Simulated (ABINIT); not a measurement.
Runs of ABINIT 10.8.3 (patched build) on MoPt. The structure is hexagonal, space group P-6m2 (No. 187). The conventional cell has a = 2.821 Å, b = 2.821 Å, c = 4.527 Å, α = 90.00°, β = 90.00°, γ = 120.00°. Pt (site symmetry -6m2) is surrounded by 6 Mo at 2.79 Å and 6 Pt at 2.82 Å. Around Mo (site symmetry -6m2) lie 6 Pt at 2.79 Å and 6 Mo at 2.82 Å. The cell comes from a database or a generator and needn't be the stable form of this composition.

```csv
level,gap on the mesh (eV),pressure (GPa),relaxed volume (Å³/atom)
revPBE,none,0.0,15.67
WC,none,0.0,15.14
RPBE,none,0.0,(a)
PBEsol,none,0.0,(b)
BLYP,none,0.0,16.29
```

Alike in all rows: task relaxation of cell and atoms; potentials or basis JTH PAW PBE v2.0; no spin polarisation; cell relaxed; k mesh 11 × 11 × 6; cutoff (eV) 517; smearing fermi-dirac 0.05 eV.

Question: Estimate the missing entries.

Answer: (a) 15.73; (b) 15.03.

Caveats: the PAW data sets were made with another functional, which shifts forces and pressure a little.

A k mesh can miss the band edges, and the runs leave out spin-orbit coupling on Mo, Pt.

A gap of «none» marks a metal or a gap under the smearing width.

Runs at the PBE level aren't shown here.

Wall times with 2 atoms in the input: revPBE cell relaxation, 2.9 min; RPBE cell relaxation, 3 min; PBEsol cell relaxation, 3 min; BLYP cell relaxation, 3.2 min; WC cell relaxation, 3.8 min. They ran on one thread of Arm Neoverse V1 or Arm Neoverse V2. Launch command: `abinit run.abi > log 2>&1`. Each time covers all that its run computed. The hosts were shared, so the times are rough.
